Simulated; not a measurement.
What moves the field gradients of SiPbO3?

Cell of run 1: an entry of the Crystallography Open Database (COD) whose atoms were relaxed with PBE, the cell held.

Space group P2/c (No. 13); a = 11.2300, b = 7.0800, c = 12.9508 Å, β = 119.57°.

```
site  Wyckoff  site symmetry       x       y       z
 Si1       4g              1  0.5360  0.8715  0.1532
 Si5       4g              1  0.8616  0.5929  0.3901
 Si9       4g              1  0.2476  0.8212  0.9631
Pb13       4g              1  0.1269  0.9397  0.6733
Pb17       4g              1  0.4389  0.6192  0.8490
Pb21       4g              1  0.8030  0.6935  0.0960
 O25       2c             -1  0.0000  0.5000  0.5000
 O27       2f              2  0.5000  0.7679  0.2500
 O29       4g              1  0.8177  0.7670  0.4510
 O33       4g              1  0.3864  0.9481  0.0442
 O37       4g              1  0.5970  0.7075  0.1040
 O41       4g              1  0.6369  0.0511  0.2111
 O45       4g              1  0.9030  0.7101  0.3030
 O49       4g              1  0.2474  0.5765  0.6665
 O53       4g              1  0.2799  0.6307  0.9121
 O57       4g              1  0.1367  0.9566  0.8571
```

One atom of each set is listed.

All runs are DFT with the program (plane waves and PAW, scalar-relativistic unless spin–orbit coupling is named, Γ-centred meshes, Fermi–Dirac smearing where given) in this cell.

Run 1: PBE, atoms relaxed; 420 eV, 2×3×2 k-points, smearing 0.02 eV.
Run 2: r2SCAN, at the relaxed atoms; 500 eV, 2×3×2 k-points, smearing 0.02 eV.
Run 3: PBE, gradients read without the response of the cores, at the relaxed atoms; 420 eV, 2×3×2 k-points, smearing 0.02 eV.

**Question.** What does each run give, and what moves the gradients most?

**Answer.** 

```
run  Pb13 V_zz (η)  Pb17 V_zz (η)  Pb21 V_zz (η)  O25 V_zz (η)
  1   -28.3 (0.97)   -26.1 (0.20)  -19.33 (0.99)   9.53 (0.19)
  2   -29.9 (0.90)   -28.5 (0.17)   -21.0 (0.87)   9.48 (0.20)
  3   -27.1 (0.87)   -24.9 (0.19)  -18.29 (0.88)   9.84 (0.19)
```

V_zz in 10²¹ V/m²; 4 of the 16 sets of like atoms are followed. Against run 1, the gradient tensors on these sites move by at most 2.50 in run 2 (Pb17), 2.56 in run 3 (Pb13). Taken one at a time, the response of the cores moves the tensors on these sites by up to 2.56 (largest principal value of the change, on Pb13), the functional (r2SCAN with its higher cutoff) by 2.50 (Pb17).

Leaving out spin–orbit coupling shifts gradients on Pb by a few per cent, and by more where contributions nearly cancel. In run 2 the atoms aren't at the calculated equilibrium (largest force 0.43 eV/Å).

Time and hardware: 3 timed runs behind this (inputs of 60 atoms) took 46 s to 2.7 min of wall time each, on 4 threads of Intel Xeon Platinum 8488C (Sapphire Rapids). Launch command: `dft run input.yaml --threads 4 --pin off --max-ram 8192MiB --backend cpu --events-out ev --progress --plain --runs-dir out`. The hosts were shared, and the program was a development build.
